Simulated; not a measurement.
InGa2N3: competing structures

Theory: DFT PBE, scalar-relativistic, plane waves, PAW. Settings: cutoff 420 eV, Γ-centred meshes spaced at most about 0.3 Å⁻¹, and about 0.25 Å⁻¹ or finer for metals (2π included), Gaussian smearing. Spin is collinear in cells that carry moments; the others ran without spin or lost their moments.

Energies over the elements count from the elements' standard structures at the same level (N₂ as a molecule), with no fitted energy shifts.

These are static total energies at zero pressure. The comparison covers the computed candidates alone. No dispersion correction is applied, so the spacing and binding between layers, chains or molecules are poorly described (P-4m2, Pmmm, P6/mmm at 19.8 Å³/atom), and this can change margins and order among such cells. Kohn–Sham gaps at this level usually fall short of measured ones. The zero gap of P-4m2, P6/mmm at 19.8 Å³/atom, I4/mmm at 21.4 Å³/atom, P6/mmm at 23.5 Å³/atom may come from the functional, which often closes small gaps. Another magnetic order may lie lower.

Invented guesses and database cells were relaxed alike, and ends that match in structure, energy and magnetic state were merged. ΔE counts from the first row. Coordination counts N atoms around Ga and In (those within 1.25 times the shortest such distance or 1.15 times the sum of covalent radii, 1.27 where that leaves under three; a plus sign parts nearer from farther groups; the shortest distance is added where it exceeds 1.18 times the sum of covalent radii). The ends were matched against large subsets of the Crystallography Open Database and the Materials Project, so a missing match doesn't prove that a structure is unreported.

| # | reached from | type and space group | atoms | Å³/atom | coordination | ΔE (meV/atom) | gap on mesh (eV) | moments | in databases |
| --- | --- | --- | --- | --- | --- | --- | --- | --- | --- |
| 1 | a Materials Project cell | Cmc2_1 (No. 36) | 12 | 13.0 | In 4, Ga 4 | 0 | 0.87 | none | Materials Project |
| 2 | In and Ga ordered on zinc blende sites | I-4m2 (No. 119) | 6 | 13.1 | In 4, Ga 4 | 35 | 0.54 | none | no match |
| 3 | In and Ga ordered on wurtzite sites | P6_3mc (No. 186) | 12 | 13.2 | In 4, Ga 4 | 55 | 0.47 | none | no match |
| 4 | In and Ga ordered on zinc blende sites | P3m1 (No. 156) | 6 | 13.2 | In 4, Ga 4 | 61 | 0.35 | none | no match |
| 5 | In and Ga ordered on rock salt sites | P-3m1 (No. 164) | 6 | 10.8 | In 6, Ga 6 | 432 | 0.33 | none | no match |
| 6 | In and Ga ordered on rock salt sites | I4/mmm (No. 139) | 6 | 11.0 | In 6, Ga 1+5 | 454 | 0.19 | none | no match |
| 7 | Hf2GaSb3 type (P-4m2) | P-4m2 (No. 115) | 6 | 14.9 | In 4, Ga 5 | 693 | 0.00 | none | no match |
| 8 | random cell | Pmmm (No. 47) | 6 | 37.4 | In 2 from 3.8 Å, Ga 2 | 734 | 0.00 | none | no match |
| 9 | random cell | P6/mmm (No. 191) | 6 | 19.8 | In 12 from 3.6 Å, Ga 3 | 1202 | 0.00 | parallel, 0.5 μB | no match |
| 10 | random cell | R-3m (No. 166) | 6 | 16.2 | In 6, Ga 3 | 1206 | 0.00 | none | no match |
| 11 | Zr2AlFe3 type (R-3m) | R-3m (No. 166) | 6 | 13.9 | In 6, Ga 3 | 1232 | 0.00 | parallel, 0.5 μB | no match |
| 12 | random cell | I4/mmm (No. 139) | 6 | 21.4 | In 4+2 from 3.1 Å, Ga 2 | 1682 | 0.00 | parallel, 2.1 μB | no match |
| 13 | random cell | P6/mmm (No. 191) | 6 | 23.5 | In 6, Ga 6 from 3.6 Å | 2428 | 0.00 | none | no match |

The lowest: Space group Cmc2_1 (No. 36), orthorhombic, a = 10.021 Å, b = 5.780 Å, c = 5.398 Å. Around In lie 4 N at 2.18–2.19 Å; Ga has 4 N at 1.97–1.98 Å; N on a site of symmetry 1 has 3 Ga at 1.97–1.98 Å and 1 In at 2.18 Å; around N on a site of symmetry m lie 2 Ga at 1.97 Å and 2 In at 2.18–2.19 Å. Its energy over the elements is −0.243 eV/atom. It lies below the elements, which doesn't yet make it stable against other compounds or structures. Materials Project cells can be hypothetical, and an observed structure of this formula, if there is one, may be missing.

```cif
data_structure
_symmetry_space_group_name_H-M 'P 1'
_symmetry_Int_Tables_number 1
_cell_length_a 5.7843
_cell_length_b 5.7843
_cell_length_c 5.3981
_cell_angle_alpha 90.000
_cell_angle_beta 90.000
_cell_angle_gamma 59.955
_cell_volume 156.34
loop_
_atom_site_label
_atom_site_type_symbol
_atom_site_fract_x
_atom_site_fract_y
_atom_site_fract_z
_atom_site_occupancy
In1 In 0.32537 0.67463 0.98979 1
In2 In 0.67463 0.32537 0.48979 1
Ga1 Ga 0.00702 0.33381 0.99259 1
Ga2 Ga 0.66619 0.99298 0.99259 1
Ga3 Ga 0.99298 0.66619 0.49259 1
Ga4 Ga 0.33381 0.00702 0.49259 1
N1 N 0.02640 0.33371 0.35902 1
N2 N 0.66629 0.97360 0.35902 1
N3 N 0.97360 0.66629 0.85902 1
N4 N 0.33371 0.02640 0.85902 1
N5 N 0.30777 0.69223 0.39498 1
N6 N 0.69223 0.30777 0.89498 1
```

The second: Space group I-4m2 (No. 119), tetragonal, a = 3.321 Å, c = 14.241 Å. In has 4 N at 2.16 Å; Ga is surrounded by 4 N at 1.98–1.99 Å; around N on a site of symmetry -4m2 lie 4 Ga at 1.99 Å; N on a site of symmetry 2mm is surrounded by 2 Ga at 1.98 Å and 2 In at 2.16 Å. Counting N atoms around Ga and In, the first and the second both have In 4, Ga 4. Shaken at random and relaxed again, row 1 came back. Shaken at random and relaxed again, row 4 came back. Cells without such a test can be saddle points.

```cif
data_structure
_symmetry_space_group_name_H-M 'I-4m2'
_symmetry_Int_Tables_number 119
_cell_length_a 3.3214
_cell_length_b 3.3214
_cell_length_c 14.2406
_cell_angle_alpha 90.000
_cell_angle_beta 90.000
_cell_angle_gamma 90.000
_cell_volume 157.10
loop_
_atom_site_label
_atom_site_type_symbol
_atom_site_symmetry_multiplicity
_atom_site_Wyckoff_symbol
_atom_site_fract_x
_atom_site_fract_y
_atom_site_fract_z
_atom_site_occupancy
In1 In 2 a 0.00000 0.00000 0.00000 1
Ga1 Ga 4 e 0.50000 0.50000 0.17283 1
N1 N 2 d 0.50000 0.00000 0.25000 1
N2 N 4 f 0.00000 0.50000 0.40346 1
```

Some structure types and database cells were kept out of the candidates from the start, so a known form may be missing.
